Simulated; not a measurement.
MnAu:

```
Au Mn
1.0
     3.18872    0.00000    0.00000
     0.00000    3.18872    0.00000
     0.00000    0.00000    3.30986
Au Mn
1 1
Direct
  0.00000 0.00000 0.00000
  0.50000 0.50000 0.50000
```

The cell comes from a database or a generator and needn't be the stable form of this composition.

Alike in all runs: program unnamed; functional PBE; potentials or basis built-in PAW; cutoff 420 eV (not typed: the program's choice for these potentials); k mesh 8 × 8 × 8; occupations fermi-dirac, width 0.05 eV.

Starts and where they ended:

```csv
start,free energy over the lowest (meV/atom),net moment (μB),site or absolute moments (μB),gap
"collinear spin, ferromagnetic start of up to 4 μB",0.0,4.11,Au +0.08; Mn +3.94,none (metal or under the smearing width)
"collinear spin, random start of up to 3.63 μB",0.0,4.11,Au +0.08; Mn +3.94,none (metal or under the smearing width)
no spin polarisation,813.9,-,-,none (metal or under the smearing width)
```

Allowing spin polarisation gains 814 meV/atom. A still lower state may exist.

Run times: 3 timed runs behind this (PBE single point; inputs of 2 atoms) took 1.4 to 4.9 s of wall time each, on 2 threads of Arm Neoverse V2. The hosts were shared, so the times are rough. The program was a development build.
